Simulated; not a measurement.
Crystal: CrTe2.

```
CELL_PARAMETERS angstrom
3.86326 0.00000 0.00000
-1.93163 3.34568 0.00000
0.00000 0.00000 6.19955
ATOMIC_POSITIONS crystal
Te 0.66667 0.33333 0.74788
Te 0.33333 0.66667 0.25212
Cr 0.00000 0.00000 0.50000
```

The cell is a database's computed one.

Base run:

| Property | Result |
| --- | --- |
| Program | unnamed code |
| Functional | PBE |
| Potentials or basis | built-in PAW |
| Cutoff | 420 eV (not typed: the program's choice for these potentials) |
| k mesh | 7 × 7 × 4 |
| Occupations | fermi-dirac, width 0.05 eV |
| Spin | collinear spin, ferromagnetic start |
| Starting moments | [0.0, 0.0, 1.5] μB |
| Fixed moment | 1.5 μB |

Its results: pressure -2.2 GPa; site moments Te -0.23; Cr +2.13 μB; largest force 0.046 eV/Å.

**Question.** After a change of settings the same cell gave: pressure -0.8 GPa; site moments Te -0.20; Cr +2.64 μB; largest force 0.008 eV/Å. Which change was it?
A. fixed moment from 1.5 μB to 0.8 μB; moments at the start from [0.0, 0.0, 1.5] to [0.0, 0.0, 0.8]
B. fixed moment from 1.5 μB to 6 μB; moments at the start from [0.0, 0.0, 1.5] to [0.0, 0.0, 6.0]
C. fixed moment from 1.5 μB to 2.2 μB; moments at the start from [0.0, 0.0, 1.5] to [0.0, 0.0, 2.2]
D. fixed moment from 1.5 μB to 3.8 μB; moments at the start from [0.0, 0.0, 1.5] to [0.0, 0.0, 3.8]

**Answer.** C.

Caveats: this functional lacks dispersion, which binds the layers, so the pressure and a relaxed spacing across them are unreliable; the total moment is fixed, so each spin has its own Fermi level; a cell with one magnetic atom can't hold antiferromagnetic order, which such compounds often take; the thresholds are loose for stress.

Run times: 7 timed runs behind this (PBE single point; inputs of 3 atoms) took 5.1 to 8.4 s of wall time each (median 7.1 s), on 2 threads of Arm Neoverse V1. Launch command: `dft run input.yaml --threads 2 --pin off --max-ram 5632MiB --backend cpu --events-out ev --progress --plain --runs-dir out`. The hosts were shared, so the times are rough. The program was a development build.
